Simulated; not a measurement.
Structure: ZnAg2SnS4 (I-42m) from a database of computed structures, at its r2SCAN minimum. The symmetry is I-42m (No. 121, tetragonal); conventional cell a = 5.484 Å, c = 12.188 Å, 22.91 Å³ an atom. Around Zn lie 4 S at 2.35 Å; around Ag lie 4 S at 2.55 Å; around Sn lie 4 S at 2.43 Å; around S lie 1 Zn at 2.35 Å and 1 Sn at 2.43 Å and 2 Ag at 2.55 Å.

```
Zn Ag Sn S
1.0
    -2.74223    2.74223    6.09389
     2.74223   -2.74223    6.09389
     2.74223    2.74223   -6.09389
Zn Ag Sn S
1 2 1 4
Direct
  0.00000 0.00000 0.00000
  0.75000 0.25000 0.50000
  0.25000 0.75000 0.50000
  0.50000 0.50000 0.00000
  0.64120 0.12962 0.00000
  0.12962 0.64120 0.00000
  0.35880 0.35880 0.48842
  0.87038 0.87038 0.51158
```

The questions ask for values computed with a plane-wave code on this geometry. The values are computed, non-magnetic, and not measurements.

Given (6×6×6 mesh): With PBE the gap is 0.30 eV and direct, at Γ.

Problem. What does PBE+SOC give for the gap (6×6×6 mesh)?

Solution. With PBE+SOC the gap is 0.28 eV and direct, at Γ. The gap differs by -0.02 eV from PBE's.

Problem. What does PBE0 give for the gap (4×4×4 mesh)?

Solution. PBE0 gives a direct gap of 1.99 eV at Γ. The gap differs by +1.69 eV from PBE's.

Problem. Order these levels by the gap that they give, smallest first.
A. PBE
B. HSE06
C. r2SCAN
D. PBE0

Solution. A (0.30 eV), C (0.67 eV), B (1.34 eV), D (1.99 eV).

Only the levels marked +SOC include spin-orbit coupling.

Run times: 7 timed runs behind this (inputs of 8 atoms) needed 21 s to 4 min of wall time each (median 70 s), on 4 threads of Arm Neoverse V1. Of these: PBE band structure, 21 s; r2SCAN single point, 22 s; PBE relaxation, 27 s; r2SCAN relaxation, 70 s; HSE06 single point, 3.7 min; PBE0 single point, 4 min. This isn't a like-for-like benchmark. The hosts were shared, and the program was a development build.
